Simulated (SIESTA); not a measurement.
Al2O3:

```
Al O
1.0
     4.83556   -2.75217    0.00000
     4.83556    2.75217    0.00000
     0.00000    0.00000    4.92453
Al O
4 6
Cartesian
  1.6262 0.8834 4.5885
  8.0449 0.8834 4.5885
  1.6262 -0.8834 2.1263
  8.0449 -0.8834 2.1263
  4.8356 1.5462 2.4088
  2.1384 0.6608 2.8933
  7.5327 0.6608 2.8933
  2.1384 -0.6608 0.4310
  7.5327 -0.6608 0.4310
  4.8356 -1.5462 4.8711
```

Measurements of this composition are mostly on another form, of space group No. 167.

Base run:

| Item | Value |
| --- | --- |
| Program | SIESTA 5.4.2 |
| Functional | PBEsol |
| Potentials or basis | PseudoDojo 0.4 standard (PBEsol files) |
| Basis | DZP (energy shift 0.003 Ry) |
| Grid cutoff | 800 Ry |
| Energy shift | 0.003 Ry |
| k mesh | 6 × 6 × 6 |
| Occupations | fermi-dirac, width 0.05 eV |
| Spin | no spin polarisation |

Its results: band gap on the k mesh 4.20 eV, direct; pressure 3.8 GPa; largest force 0.365 eV/Å.

The run is repeated on the same cell with these changes: functional from PBEsol to LDA; potentials or basis from PseudoDojo 0.4 standard (PBEsol files) to PseudoDojo 0.4 standard (LDA files). What comes out?

Band gap on the k mesh 4.19 eV, direct; pressure -1.2 GPa; largest force 0.210 eV/Å.

Caveats: the basis of atomic orbitals isn't converged, which shifts pressures, moduli and gaps.

A k mesh can miss the band edges.

Wall times with 10 atoms in the input: LDA single point, 7.4 min; PBEsol single point, 8.1 min. They ran on one thread of Intel Xeon Platinum 8259CL (Skylake/Cascade Lake). Launch command of the longer: `siesta Al2O3.fdf > Al2O3.out 2>&1`. The times give a sense of scale, and aren't a controlled comparison. The hosts were shared with other jobs.
